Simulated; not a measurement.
## SF₆, one structure, two calculations

Cell: a structure deposited in the COD, ions relaxed with PBE at fixed cell.

```yaml
crystal:
  lattice:
    - [6.90140, -4.06960, 0.00000]
    - [6.90140, 4.06960, 0.00000]
    - [-0.46231, 0.00000, 4.72685]
  atoms:
    - { symbol: S, position: [0.66870, 0.66870, 0.58446] }
    - { symbol: S, position: [0.33130, 0.33130, 0.41554] }
    - { symbol: S, position: [0.00000, 0.00000, 0.00000] }
    - { symbol: F, position: [0.86634, 0.58992, 0.76472] }
    - { symbol: F, position: [0.41008, 0.13366, 0.23528] }
    - { symbol: F, position: [0.13366, 0.41008, 0.23528] }
    - { symbol: F, position: [0.58992, 0.86634, 0.76472] }
    - { symbol: F, position: [0.74847, 0.74847, 0.36394] }
    - { symbol: F, position: [0.25153, 0.25153, 0.63606] }
    - { symbol: F, position: [0.06968, 0.06968, 0.28712] }
    - { symbol: F, position: [0.93032, 0.93032, 0.71288] }
    - { symbol: F, position: [0.58889, 0.58889, 0.80493] }
    - { symbol: F, position: [0.41111, 0.41111, 0.19507] }
    - { symbol: F, position: [0.92723, 0.20374, 0.87615] }
    - { symbol: F, position: [0.79626, 0.07277, 0.12385] }
    - { symbol: F, position: [0.07277, 0.79626, 0.12385] }
    - { symbol: F, position: [0.20374, 0.92723, 0.87615] }
    - { symbol: F, position: [0.74771, 0.47098, 0.40450] }
    - { symbol: F, position: [0.52902, 0.25229, 0.59550] }
    - { symbol: F, position: [0.25229, 0.52902, 0.59550] }
    - { symbol: F, position: [0.47098, 0.74771, 0.40450] }
```

Atoms are numbered from 1 in the order listed; like atoms form one site, named after its first atom.

First run. Computed with an electronic-structure code: DFT, PBE, plane waves and PAW, scalar-relativistic, 420 eV cutoff, Γ-centred 4×4×5 k-points, Fermi–Dirac smearing 0.01 eV.

```csv
site,atom,V_zz (10²¹ V/m²),η
F4,4,28.5,0.00
F8,8,28.5,0.00
F10,10,28.4,0.00
F14,14,28.4,0.00
```

Second run. The same atoms and settings, except that the functional is r2SCAN and the cutoff is 500 eV.

Question: What does the second run give?

Answer: 

```
site  atom  V_zz     η  change of V_zz
  F4     4  29.4  0.00           +0.90
  F8     8  29.4  0.00           +0.92
 F10    10  29.3  0.00           +0.90
 F14    14  29.4  0.00           +0.93
```

The largest change of V_zz is on F14, from 28.4 to 29.4. In per cent, |V_zz| changes by +3 on F (all sites that start above 0.5). Sites with |V_zz| of 0.02 or less aren't listed.

For the second run: The largest force is 0.7 eV/Å, so the atoms aren't at the calculated equilibrium and relaxing them would move these values.

Of two timed runs behind this (inputs of 21 atoms), the shorter took 62 s of wall time and the longer 66 s, on 4 threads of Arm Neoverse N1. Launch command: `dft run input.yaml --threads 4 --pin off --max-ram 8192MiB --backend cpu --events-out ev --progress --plain --runs-dir out`. The hosts were shared with other jobs. The program was a development build.
